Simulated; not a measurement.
Set up this calculation, as the native input.

| Quantity | Value |
| --- | --- |
| Task | relaxation of cell and atoms |
| Functional | PBEsol |
| Potentials or basis | built-in PAW |
| Cutoff | 420 eV (not typed: the program's choice for these potentials) |
| k mesh | 8 × 8 × 4 |
| Occupations | fermi-dirac, width 0.05 eV |
| Spin | no spin polarisation |
| Target pressure | 10 GPa |
| Target pressure (GPa) | 10 |

Bi:

```
CELL_PARAMETERS angstrom
3.23838 0.00000 0.00000
0.00000 3.22164 0.00000
-0.08045 0.00000 6.44389
ATOMIC_POSITIONS crystal
Bi 0.54425 0.00000 0.74958
Bi 0.45575 0.00000 0.25042
```

This isn't the form of Bi at room conditions, which is rhombohedral.

One way to write it, as run:

input.yaml

```yaml
crystal:
  lattice:
    - [3.238376246, 0.0, 0.0]
    - [0.0, 3.22164332, 0.0]
    - [-0.0804548793, 0.0, 6.4438887882]
  atoms:
    - { symbol: Bi, position: [0.54424725, 0.0, 0.74957789] }
    - { symbol: Bi, position: [0.45575275, 0.0, 0.25042211] }
hamiltonian:
  xc: pbesol
  pseudopotentials: { kind: paw }
kpoints:
  mp_grid: { grid: [8, 8, 4] }
scf:
  occupations: { method: fermi_dirac, width: 0.05 }
output:
  forces: true
  stress: true
  eigenvalues: true
  write_density: true
  write_potential: true
  elf: true
  volumetric_format: npy
relax:
  f_tol: 0.01
  max_steps: 40
  cell: { stress_tol: 0.05, p_target: 10.0 }
```

Potentials or basis: built-in PAW.

The run is started by

```console
$ dft run input.yaml --threads 2 --pin off --max-ram 5632MiB --backend cpu --events-out ev --progress --plain --runs-dir out
```

Results of the run:

```yaml
Relaxed_volume: 28.03 Å³/atom
Relaxed_cell: a = 3.256 Å, b = 3.075 Å, c = 5.599 Å, α = 90.00°, β = 90.00°, γ = 90.00°
Space_group_after_relaxing_to_0.05_Å: P6/mmm (No. 191)
Energy_change_on_relaxing_the_enthalpy_is_what_falls: +111.0 meV/atom
Ionic_steps: 19
Pressure_after_relaxing: 10.0 GPa
Band_gap_on_the_k_mesh: none (metal or under the smearing width)
```

Caveat: the volume moved by over 15 %; the plane-wave basis is chosen anew once the cell has moved, so the energies of steps on either side of that aren't comparable; spin-orbit coupling is left out, which moves the levels of the heavy elements; the PAW data sets come from PBE, with cores solved anew for the run's functional, which leaves a small shift of forces and pressure.

Wall time 95 s on 2 threads of Arm Neoverse V1, on a shared host, peak memory 0.4 GiB.
